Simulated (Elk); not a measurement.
**HfO₂ with the speed of light scaled**

```xyz
3
Lattice="0.0000 2.5575 2.5575 2.5575 0.0000 2.5575 2.5575 2.5575 0.0000" Properties=species:S:1:pos:R:3 pbc="T T T"
Hf    0.0000    0.0000    0.0000
O     1.2788    1.2788    1.2788
O     3.8363    3.8363    3.8363
```

The cell is entry 9009016 of the Crystallography Open Database, unrelaxed.

Computed with Elk 11.2.3 (with local patches); functional LDA, scalar-relativistic. Settings: a Γ-centred 11×11×11 k mesh, Fermi–Dirac smearing of 0.054 eV, R·Kmax = 7.5, lmax = 8, sphere radii Hf 2.42, O 1.55 bohr, no spin polarisation. Methods: all-electron APW+lo with Dirac cores.

Spin–orbit coupling is left out of the bands (the Dirac cores keep it), which matters for the heavy atoms. The Elk basis is close to the shipped one, so empty levels can be off by a tenth of an eV or more.

The speed of light is multiplied by the factor in the first column at a fixed cell: 100 is the non-relativistic limit, and factors under 1 make relativity stronger than in nature. Core levels are depths below the Fermi level (valence top where gapped); d and s states are counted within 12 eV under the Fermi level.

```tsv
c/c0	gap (eV)	Hf 4s (eV)	Hf 4p splitting (eV)	centre of filled d (eV)	filled s in the sphere (e)	sphere electrons − Z, Hf
1	3.51	504.4	58.60	-4.41	0.16	-2.634
1.15	3.52	482.3	41.84	-4.40	0.15	-2.634
1.3	3.44	468.5	?	-4.39	0.14	-2.633
5	3.18	427.9	1.90	-4.38	0.12	-2.628
100	3.16	425.3	0.00	-4.38	0.11	-2.627
```

Give the missing entry: row "1.3", column "Hf 4p splitting (eV)".

31.55.

How does the Hf 4p splitting scale with c?

From c/c0 = 1 to 5 it falls from 58.60 to 1.90 eV, a power of c^-2.13. First-order theory gives c^−2; the excess comes from higher orders in (Z/c)², which pull the p1/2 state in.

Cost: 5 timed runs behind this (inputs of 3 atoms) needed 59 to 62 s of wall time each (median 60 s), on one thread of Arm Neoverse V1. Launch command: `OMP_NUM_THREADS=1 elk`. The hosts were shared with other jobs.
